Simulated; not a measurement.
BaO: the effect of functional

BaO:

```
Ba O
1.0
     0.00000    2.71283    2.71283
     2.71283    0.00000    2.71283
     2.71283    2.71283    0.00000
Ba O
1 1
Direct
  0.00000 0.00000 0.00000
  0.50000 0.50000 0.50000
```

The cell isn't the ideal one: volume scaled by 0.96.

Alike in all runs:

| Quantity | Value |
| --- | --- |
| Program | unnamed code |
| Task | single point |
| Potentials or basis | built-in PAW |
| k mesh | 8 × 8 × 8 |
| Occupations | fermi-dirac, width 0.05 eV |
| Spin | no spin polarisation |

| functional | cutoff | gap on the mesh (eV) | pressure (GPa) |
| --- | --- | --- | --- |
| LDA | 420 eV (not typed: the program's choice for these potentials) | 1.67 | 0.4 |
| PBEsol | 420 eV (not typed: the program's choice for these potentials) | 1.70 | 3.0 |
| r2SCAN | 500 eV (not typed: the program's choice for these potentials) | ? | ? |

Question: What does the run with functional r2SCAN give?

Answer: gap on the mesh 2.14 eV; pressure 5.7 GPa.

Caveats: spin-orbit coupling is left out, which moves the levels of the heavy elements; the PAW data sets come from PBE, with cores solved anew for the run's functional, which leaves a small shift of forces and pressure.

A k mesh can miss the band edges.

Wall time of the runs with 2 atoms in the input: LDA single point, 1.2 s; PBEsol single point, 1.2 s; r2SCAN single point, 2.8 s. They ran on 2 threads of AMD EPYC 7R43 (Zen 3). This isn't a like-for-like benchmark. The hosts were shared, so the times are rough. The program was a development build.
